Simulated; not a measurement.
Density of states of YNiC2 (Amm2, a = 3.612 Å, b = 4.484 Å, c = 5.980 Å, α = 90.00°, β = 90.00°, γ = 90.00°), in states per eV and primitive cell, averaged over bins of 0.4 eV. All numbers below come from DFT r2SCAN, scalar-relativistic, plane waves, PAW.

Plane waves to 500 eV, a k mesh through Γ of 12×12×12 on the computed 4-atom cell and Gaussian smearing (0.10 eV); no spin polarisation.

The cell is relaxed at this level. The states (both spins) are summed by tetrahedra on a 18×18×18 mesh at the self-consistent density. Energies are bin centres; the table starts no lower than −8 eV and ends at 6 eV, or lower where the solved bands end.

It is a metal at this level.

| E − E_F (eV) | total | Ni 3d | Y 4d | C 2p | C 2s |
| --- | --- | --- | --- | --- | --- |
| -7.85 | 0.52 | 0.05 | 0.04 | 0.32 | 0.03 |
| -7.45 | 0.79 | 0.10 | 0.05 | 0.49 | 0.04 |
| -7.05 | 1.19 | 0.16 | 0.06 | 0.76 | 0.05 |
| -6.65 | 1.53 | 0.27 | 0.08 | 0.98 | 0.06 |
| -6.25 | 2.75 | 0.53 | 0.21 | 1.77 | 0.08 |
| -5.85 | 2.85 | 0.63 | 0.29 | 1.74 | 0.08 |
| -5.45 | 3.59 | 0.69 | 0.37 | 2.27 | 0.11 |
| -5.05 | 1.50 | 0.26 | 0.13 | 1.01 | 0.05 |
| -4.65 | 0.16 | 0.02 | 0.01 | 0.12 | 0.00 |
| -4.25 | 0.19 | 0.11 | 0.01 | 0.06 | 0.00 |
| -3.85 | 1.35 | 0.81 | 0.12 | 0.35 | 0.02 |
| -3.45 | 4.66 | 3.02 | 0.48 | 0.89 | 0.06 |
| -3.05 | 5.02 | 3.68 | 0.41 | 0.63 | 0.04 |
| -2.65 | 4.74 | 3.87 | 0.28 | 0.40 | 0.03 |
| -2.25 | 3.75 | 2.88 | 0.29 | 0.43 | 0.03 |
| -1.85 | 3.01 | 2.15 | 0.20 | 0.51 | 0.04 |
| -1.45 | 1.89 | 1.21 | 0.15 | 0.43 | 0.04 |
| -1.05 | 0.80 | 0.37 | 0.15 | 0.20 | 0.02 |
| -0.65 | 0.95 | 0.28 | 0.34 | 0.23 | 0.01 |
| -0.25 | 0.97 | 0.26 | 0.37 | 0.25 | 0.01 |
| 0.15 | 1.28 | 0.34 | 0.54 | 0.32 | 0.02 |
| 0.55 | 1.11 | 0.30 | 0.47 | 0.28 | 0.03 |
| 0.95 | 0.86 | 0.21 | 0.36 | 0.23 | 0.02 |
| 1.35 | 1.84 | 0.35 | 0.74 | 0.62 | 0.04 |
| 1.75 | 2.36 | 0.41 | 0.96 | 0.78 | 0.07 |
| 2.15 | 1.77 | 0.28 | 0.78 | 0.52 | 0.07 |
| 2.55 | 1.59 | 0.17 | 0.86 | 0.39 | 0.06 |
| 2.95 | 1.30 | 0.11 | 0.74 | 0.31 | 0.04 |
| 3.35 | 1.30 | 0.09 | 0.79 | 0.29 | 0.04 |
| 3.75 | 1.92 | 0.09 | 1.33 | 0.33 | 0.06 |
| 4.15 | 2.00 | 0.07 | 1.40 | 0.34 | 0.08 |
| 4.55 | 1.98 | 0.05 | 1.41 | 0.29 | 0.10 |
| 4.95 | 2.77 | 0.08 | 1.92 | 0.36 | 0.19 |
| 5.35 | 3.03 | 0.09 | 1.87 | 0.48 | 0.27 |
| 5.75 | 2.75 | 0.08 | 1.37 | 0.53 | 0.31 |

The columns after the total are the main Löwdin projections on the occupied valence shells of the potentials; 3 others are left out. The rest of the total lies in those, in shells that are empty in the free atom, which aren't projected, and between the atoms.

A ferromagnetic start lost its moments in a first run, so spin was left out; other magnetic orders weren't tried.

Whether YNiC2 exists in this form wasn't checked.

Cost: 1 run of about 13 core-minutes, on AMD EPYC (Zen 3) (shared hosts).